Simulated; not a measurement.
InGaAs2 (space group P-4m2) relaxed with several functionals (plane waves to 420 eV, scalar-relativistic PAW, no spin-orbit coupling, symmetry kept). The database cell has 26.61 Å³/atom; its temperature or method isn't stated, so the comparison with it is no error of the functional. No moments.

| functional | conventional cell | V (Å³/atom) | against the database cell (%) | gap on mesh (eV) | largest moment (μB) |
| --- | --- | --- | --- | --- | --- |
| PBE | a = 4.209 Å, b = 4.209 Å, c = 6.000 Å, α = 90.00°, β = 90.00°, γ = 90.00° | 26.57 | -0.1 | 0.00 | 0.00 |
| PBEsol | a = 4.144 Å, b = 4.144 Å, c = 5.905 Å, α = 90.00°, β = 90.00°, γ = 90.00° | 25.35 | -4.7 | 0.00 | 0.00 |
| PBE+D3(BJ) | a = 4.157 Å, b = 4.157 Å, c = 5.928 Å, α = 90.00°, β = 90.00°, γ = 90.00° | 25.61 | -3.7 | 0.00 | 0.00 |

Time and hardware: 3 of the runs behind this (inputs of 4 atoms) took 51 to 80 s of wall time each, on one thread of AMD EPYC 9R45 (Zen 5) or Intel Xeon 6975P-C (Granite Rapids). The hosts were shared, and the program was a development build.
